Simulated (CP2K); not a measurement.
## BePd under changes of volume

One of the cells (11.130 Å³/atom); the others are scaled copies at fixed shape and fractional positions:

```
Pd Be
1.0
     2.81300    0.00000    0.00000
     0.00000    2.81300    0.00000
     0.00000    0.00000    2.81300
Pd Be
1 1
Cartesian
  1.4065 1.4065 1.4065
  0.0000 0.0000 0.0000
```

| Item | Value |
| --- | --- |
| Program | CP2K 2026.2 |
| Functional | r2SCAN |
| Potentials or basis | POTENTIAL_UZH Pd GTH-SCAN-q18, Be GTH-SCAN-q4; TZVP-MOLOPT-SCAN-GTH basis |
| Density cutoff | 17007 eV |
| k mesh | 9 × 9 × 9 |
| Occupations | fermi-dirac, width 0.05 eV |
| Spin | no spin polarisation |

```tsv
volume (Å³/atom)	energy over the lowest point (meV/atom)	pressure (GPa)
10.462	60.79	20.9
10.684	35.59	15.5
10.907	17.56	10.6
11.130	?	?
11.352	0.53	2.2
11.575	0.00	-1.3
11.797	4.12	-4.5
```

Q: What does the run at 11.130 Å³/atom give?

A: Energy over the lowest point 5.99 meV/atom; pressure 6.2 GPa.

Worked out: A Birch-Murnaghan fit of order 3 (a polynomial in V^(-2/3)) to the other rows has its minimum at 11.48 Å³/atom with B0 = V·E''(V) = 178 GPa and B' = 5.0. It gives 6.13 meV/atom at 11.130 Å³/atom, against the run's 5.99, and -dE/dV = 6.1 GPa, against 6.2.

Energies are extrapolated to zero smearing.

Caveats: the basis of atomic orbitals isn't converged, which shifts pressures, moduli and gaps.

Cost: 7 timed runs behind this (r2SCAN single point; inputs of 2 atoms) needed 82 s to 2.1 min of wall time each (median 1.8 min), on one thread of Intel Xeon 6975P-C (Granite Rapids). Launch command: `OMP_NUM_THREADS=1 cp2k.psmp -i bepd_eos.inp -o bepd_eos.out`. The hosts were shared, so the times are rough.
